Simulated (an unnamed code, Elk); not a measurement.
**Band structure of ScB$_{2}$**

```
Sc B
1.0
     3.15000    0.00000    0.00000
    -1.57500    2.72798    0.00000
     0.00000    0.00000    3.52000
Sc B
1 2
Cartesian
  0.0000 0.0000 0.0000
  0.0000 1.8187 1.7600
  1.5750 0.9093 1.7600
```

Atoms are numbered in the order listed.

The cell is COD entry 1510831, as deposited and not checked against the literature; nothing was relaxed.

Spin polarisation is left out, and whether a magnetic state lies lower isn't shown here.

Method: Elk 11.2.3 with local patches, DFT, TB-mBJ exchange potential with LDA correlation, all-electron APW+lo, Dirac cores, scalar-relativistic bands.

The runs use a Γ-centred 11×11×8 k mesh, Fermi–Dirac smearing of 0.0816 eV, R·Kmax = 8 on the mean sphere radius, lmax = 10, no spin polarisation; the unnamed code's LAPW agrees with Elk's plain run of this crystal in finding no gap (where the two part, Elk's levels and gaps are left out).

Points in fractions of the reciprocal vectors of this cell: Γ (0, 0, 0), M (0.5, 0, 0), K (0.333, 0.333, 0), A (0, 0, 0.5), L (0.5, 0, 0.5), H (0.333, 0.333, 0.5). The path joins them by straight lines in the order Γ–M–K–Γ–A–L–H–A–L; legs that retrace an earlier one aren't tabulated. Energies are in eV from the Fermi level.

(1) Is there a gap?

(2) List the levels between -20 and 10 eV at the symmetry points.

Results:

(1) none: with an odd electron count and no spin polarisation the bands can't all be full, a metal in this set-up (spin order or a larger cell could open a gap).

(2) 
Γ: -11.85, -1.54, -1.15 (×2), -0.32, 3.70 (×2), 4.58 (×2), 6.69 (×2), 7.10, 9.14, 9.93
M: -8.02, -7.72, -2.13, -1.98, -0.41, 3.04, 3.78, 4.66, 4.94, 7.62, 8.36, 8.48
K: -7.07 (×2), -5.56, -0.61 (×2), 2.84 (×2), 3.95, 7.90 (×2)
A: -10.42, -5.70, 0.16 (×2), 1.79 (×2), 2.21 (×2), 3.03, 7.46, 9.10
L: -8.56, -6.37, -3.13, -2.05, -1.55, 4.13, 4.80, 5.50, 5.72, 5.73, 7.08
H: -7.37 (×2), -4.32, -1.46 (×2), 4.29, 5.39 (×2), 5.97 (×2), 7.81

Wall time with 3 atoms in the input: unnamed code, 17 s, on one thread (processor not recorded). The unnamed code was a development build.
